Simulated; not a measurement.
**TiO2 (I4_1/amd): phonon calculation by linear response, by script**

What are the phonon frequencies of TiO2 (I4_1/amd)? A script is to give a phonon calculation by linear response; the system is TiO2 (I4_1/amd).

Program: the Python package of the program. Level of theory: DFT PBE, plane waves, PAW. These are calculated values, not measurements.

### Step 1. The system

Symmetry: I4_1/amd, No. 141, tetragonal system. The conventional cell has a = 3.784 Å, b = 3.784 Å, c = 9.515 Å, α = 90.00°, β = 90.00°, γ = 90.00°. Ti (site symmetry -4m2) is surrounded by 6 O at 1.93 to 1.98 Å. O (site symmetry 2mm) is surrounded by 3 Ti at 1.93 to 1.98 Å.

The script holds or builds the structure itself.

### Step 2. Script

dfpt_tio2.py reads:

```python
'''DFPT phonons of TiO2.'''

from pathlib import Path
import warnings

import dft as az
import numpy as np


def main() -> None:
    warnings.simplefilter('ignore', az.DeckWarning)

    lattice = az.Lattice.of(
        (-1.8921, 1.8921, 4.7573),
        (1.8921, -1.8921, 4.7573),
        (1.8921, 1.8921, -4.7573),
    )
    sites = [
        ('Ti', (0.0, 0.0, 0.0)),
        ('Ti', (0.75, 0.25, 0.5)),
        ('O', (0.2081, 0.2081, 0.0)),
        ('O', (0.9581, 0.4581, 0.5)),
        ('O', (0.5419, 0.0419, 0.5)),
        ('O', (0.7919, 0.7919, 0.0)),
    ]
    cell = az.Crystal(lattice=lattice)
    for symbol, position in sites:
        cell = cell.atom(symbol, position)

    job = (
        cell.calculation()
        .functional('PBE')
        .occupations('fixed')
        .kpoints(8, 8, 8)
        .phonons('dfpt', points=[(0, 0, 0), (0, 0, 0.5)])
    )
    result = job.run(threads=1, runs_dir='runs')
    ph = result.phonons

    for q in ph.qpoints:
        print('q =', np.round(q.q_frac, 3), '1/cm:', ' '.join(f'{w:.1f}' for w in q.omega_inv_cm))


if __name__ == '__main__':
    main()
```

### Step 3. The run

Started as:

```sh
$ python dfpt_tio2.py
```

Without the output at hand: what should come out? Wanted: free energy; gap on the mesh; highest frequency.

**Answer**, as computed:

| quantity | value |
| --- | --- |
| free energy | -7277.4708 eV (-1212.9118 eV/atom) |
| gap on the mesh | 2.16 eV |
| highest frequency | 810 cm⁻¹ |
| imaginary modes at these points | none |

What this shows: The long-range field of a polar crystal is left out, so longitudinal optical modes near Γ lie too low. No mode at these points is imaginary. The highest lies at 810 cm⁻¹ (24.3 THz). On the mesh the gap is 2.16 eV; the true edges may lie between its points. Measured gap of TiO2: 3.79 eV (an exciton energy, a little under the gap; 20 K; “Strongly bound excitons in anatase TiO2 single crystals and nanoparticles”, 2016, arxiv:1601.01244). This calculation gives 2.16 eV (-42.9 %). 2 values of this kind are on record (3.17 to 3.79 eV); this one was drawn at random. Semilocal functionals underestimate gaps, which is the main cause of such a shortfall; excitons and temperature, left out, lower measured gaps and so can't explain it. Caveats:
- No spin polarisation was allowed.
- The cell isn't relaxed first, so the values belong to this volume.
- No non-analytic term is added, so at the zone centre the longitudinal optical modes of a polar crystal aren't split off.
- The structure is taken as given; imaginary modes can come from an unrelaxed or unstable start.

**Sources of the measured values.**

**Q: What are the cell and the bond lengths?**

A: Anatase is tetragonal, space group I4₁/amd, with compiled cell edges a = 3.7842 Å and c = 9.5146 Å [6]. A compiled EXAFS result, taken at the Ti K edge, puts the six nearest oxygens at an average of 1.97 Å from titanium [7]; the shell in fact consists of four shorter and two slightly longer bonds. The handbook density of 3.84 g/cm³ [8] is a little over 1% below what this cell implies for stoichiometric TiO₂. The density therefore suits a rough check only.

**Q: Where does direct optical absorption set in?**

A: Ellipsometry at 20 K on an undoped single crystal shows a sharp peak at 3.79 eV for light polarized perpendicular to c, with an Urbach tail below it, and a broader feature at 4.61 eV [5]. For light polarized along c the peak is at 4.13 eV [5]. The 3.79 and 4.13 eV peaks stay in place in a crystal n-doped to 2 × 10¹⁹ cm⁻³ [5]. The source reports strongly bound excitons in anatase [5], so the 3.79 eV peak is not the direct quasiparticle gap, which lies higher by roughly 0.2 eV. The smallest gap is indirect and lies below the peak.

**Q: Where are the Raman lines?**

A: In a commercial powder with crystallites of about 200 nm, excited at 514.5 nm, the Eg modes are at 143.0 (at 298 K), 197.8 and 638.4 cm⁻¹, and the lower B1g mode is at 394.8 cm⁻¹, all at room temperature and within ±0.6 cm⁻¹ [2]. A single position, 516.1 cm⁻¹, is given for both A1g and the upper B1g mode [2], so it cannot test the splitting between them.

**Q: How do the infrared modes respond to strain?**

A: Single-crystal values quoted from earlier work put the two transverse Eu modes at 262.0 and 435 cm⁻¹, and the A2u mode at 367 cm⁻¹ [9]. Epitaxial films on (110) NdGaO₃, stretched in the plane and compressed along c, have lower Eu frequencies at room temperature. In a 20 nm film strained by 1.67% along a and 1.44% along b, the lower mode is at 242.7 or 244.6 cm⁻¹, depending on polarization, and the upper one at 425.8 or 424.9 cm⁻¹ [9]. In films of 80 and 100 nm, with strains of 0.8% or less, the lower mode lies between 252.8 and 257.3 cm⁻¹ [9]. The source regards the shifts in these two films as equal within error, and argues from the small Eu shifts that a dramatic softening of the A2u mode is unlikely [9].

**Q: What is its thermochemistry at room temperature?**

A: Compiled values give an enthalpy of formation from the elements of −224.6 kcal/mol at 298.15 K [1], a standard entropy of 49.9 J/(mol K) at 298 K [3] and a heat capacity Cp of 55.3 J/(mol K) at 298.15 K [4]. The enthalpy is too coarse a test for the energy difference between anatase and rutile, which is only a few kJ/mol.

Sources

[1] a printed reference work, on thermochemical properties of inorganic elements and compounds
[2] "Contactless Temperature Sensing at the Microscale Based on Titanium Dioxide Raman Thermometry" (2021, doi:10.3390/bios11040102)
[3] a printed reference work, on thermochemistry of titanium hydride, halides, oxides, carbide, nitride
[4] a printed reference work, on heat capacities of inorganic compounds
[5] "Strongly bound excitons in anatase TiO2 single crystals and nanoparticles" (2016, arXiv:1601.01244)
[6] a printed reference work, on octahedral connectivity and titanium dioxide polymorph structures
[7] a printed reference work, on structure of silica sonogels and aerogels
[8] a printed reference work, on physical properties and thermochemistry of common oxides
[9] "No clear evidence of ferroelectric order in tensile-strained anatase-TiO2 thin films grown on (110) NdGaO3 substrates" (2016, arXiv:1602.02571)

From “Strongly bound excitons in anatase TiO2 single crystals and nanoparticles”, 2016, arxiv:1601.01244, for a bulk crystal of TiO2 at 20 K: band gap 3.79 eV (an exciton energy, a little under the gap).

Two timed runs behind this (inputs of 6 atoms) took 6.1 min of wall time each, on one thread of Arm Neoverse V2. The hosts were shared with other jobs. The program was a development build.
